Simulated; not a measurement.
Input and command of a plane-wave DFT calculation:

```yaml
crystal:
  lattice:
    - [7.3704169056, 6.3829682768, 6.7579064593]
    - [-7.3704169056, 6.3829682768, -6.7579064593]
    - [-7.3704169056, -6.3829682768, 6.7579064593]
  atoms:
    - { symbol: Ti, position: [0.0, 0.75, 0.75], spin: 2.0 }
    - { symbol: Zr, position: [0.2478438212, 0.1216279982, 0.8738562203] }
    - { symbol: Zr, position: [0.0, 0.5021840745, 0.5021840745] }
    - { symbol: Zr, position: [0.2478438212, 0.8739876009, 0.626215823] }
    - { symbol: Zr, position: [0.0, 0.25, 0.25] }
    - { symbol: Zr, position: [0.5, 0.25, 0.75] }
    - { symbol: Zr, position: [0.2495878436, 0.6251678134, 0.3754588508] }
    - { symbol: Zr, position: [0.7521561788, 0.6260123991, 0.873784177] }
    - { symbol: Zr, position: [0.0, -0.0021840745, -0.0021840745] }
    - { symbol: Zr, position: [0.5, 0.0007283369, 0.5007283369] }
    - { symbol: Zr, position: [0.2495878436, 0.3741289928, 0.1244200302] }
    - { symbol: Zr, position: [0.7521561788, 0.3783720018, 0.6261437797] }
    - { symbol: Zr, position: [0.5, 0.75, 0.25] }
    - { symbol: Zr, position: [0.7504121564, 0.1258710072, 0.3755799698] }
    - { symbol: Zr, position: [0.5, 0.4992716631, -0.0007283369] }
    - { symbol: Zr, position: [0.7504121564, 0.8748321866, 0.1245411492] }
    - { symbol: S, position: [0.4764062338, 0.7078764553, 0.0176814117] }
    - { symbol: S, position: [0.7264925975, 0.0834566333, 0.1430359642] }
    - { symbol: S, position: [0.477545018, 0.4589903652, 0.7674886964] }
    - { symbol: S, position: [0.7266656615, 0.8330975475, 0.8920550787] }
    - { symbol: S, position: [0.477545018, 0.2100563217, 0.5185546529] }
    - { symbol: S, position: [0.9760488451, 0.2069161015, 0.0171349307] }
    - { symbol: S, position: [0.7367936937, 0.5912459948, 0.6455476989] }
    - { symbol: S, position: [0.2261808386, 0.5829733439, 0.1432074948] }
    - { symbol: S, position: [0.4764062338, 0.9587248221, 0.2685297786] }
    - { symbol: S, position: [0.9750564293, 0.9485074399, 0.7647798778] }
    - { symbol: S, position: [0.7266656615, 0.3346105828, 0.393568114] }
    - { symbol: S, position: [0.2256235578, 0.3314513682, 0.8921134024] }
    - { symbol: S, position: [0.9750564293, 0.7102765515, 0.5265489894] }
    - { symbol: S, position: [0.2255755081, 0.0826393874, 0.6429361207] }
    - { symbol: S, position: [0.9760488451, 0.4589139144, 0.2691327436] }
    - { symbol: S, position: [0.2256235578, 0.8335101554, 0.3941721897] }
    - { symbol: S, position: [0.2632063063, 0.9087540052, 0.8544523011] }
    - { symbol: S, position: [0.522454982, 0.2899436783, 0.9814453471] }
    - { symbol: S, position: [0.2733343385, 0.6669024525, 0.6079449213] }
    - { symbol: S, position: [0.522454982, 0.0410096348, 0.7325113036] }
    - { symbol: S, position: [0.2735074025, 0.4165433667, 0.3569640358] }
    - { symbol: S, position: [0.7744244919, 0.4173606126, 0.8570638793] }
    - { symbol: S, position: [0.5235937662, 0.7921235447, 0.4823185883] }
    - { symbol: S, position: [0.0249435707, 0.7897234485, 0.9734510106] }
    - { symbol: S, position: [0.2733343385, 0.1653894172, 0.106431886] }
    - { symbol: S, position: [0.7743764422, 0.1685486318, 0.6078865976] }
    - { symbol: S, position: [0.5235937662, 0.5412751779, 0.2314702214] }
    - { symbol: S, position: [0.0249435707, 0.5514925601, 0.7352201222] }
    - { symbol: S, position: [0.7738191614, 0.9170266561, 0.3567925052] }
    - { symbol: S, position: [0.0239511549, 0.2930838985, 0.4828650693] }
    - { symbol: S, position: [0.7743764422, 0.6664898446, 0.1058278103] }
    - { symbol: S, position: [0.0239511549, 0.0410860856, 0.2308672564] }
  host:
    lattice:
      - [3.6852084528, 0.0, 0.0]
      - [-1.8426042264, 3.1914841384, 0.0]
      - [0.0, 0.0, 6.7579064593]
    atoms:
      - { symbol: Zr, position: [0.0, 0.0, 0.0] }
      - { symbol: S, position: [0.6666666667, 0.3333333333, 0.7856835537] }
      - { symbol: S, position: [0.3333333333, 0.6666666667, 0.2143164463] }
total_charge: 1
basis:
  ecutwfc: 420
  xc_grid: 2
kpoints:
  mp_grid: { grid: [2, 2, 2], shift: [0.0, 0.0, 0.0] }
hamiltonian:
  xc: pbe
scf:
  occupations: { method: gaussian, width: 0.01 }
output:
  forces: true
  stress: false
  eigenvalues: true
  populations: true
  charged_corrections:
    defect_position: [0.0, 0.75, 0.75]
    epsilon: [[53.0164, 0.0, 0.0], [0.0, 53.0164, 0.0], [0.0, 0.0, 3.7275]]
  write_density: true
  write_potential: true
  elf: true
  volumetric_format: npy
magnetization:
  spin_polarized: true
relax:
  adjacent_minimum: "off"
  f_tol: 0.025
  max_steps: 45
```

```bash
dft run input.yaml --threads 4 --pin off --max-ram 10240MiB --backend cpu --events-out ev --progress --plain --runs-dir out
```

Processor: Arm Neoverse V1, 4 threads, on a host shared with other jobs.

Task: Estimate time, memory and problem size.

Result: About 7.5 min on 4 threads of Arm Neoverse V1, with other jobs on the host, peak memory 7.3 GiB. It solves 241 bands at 6 k points (the mesh reduced by symmetry) with about 24871 plane waves, in 28 SCF iterations over 3 ionic steps.
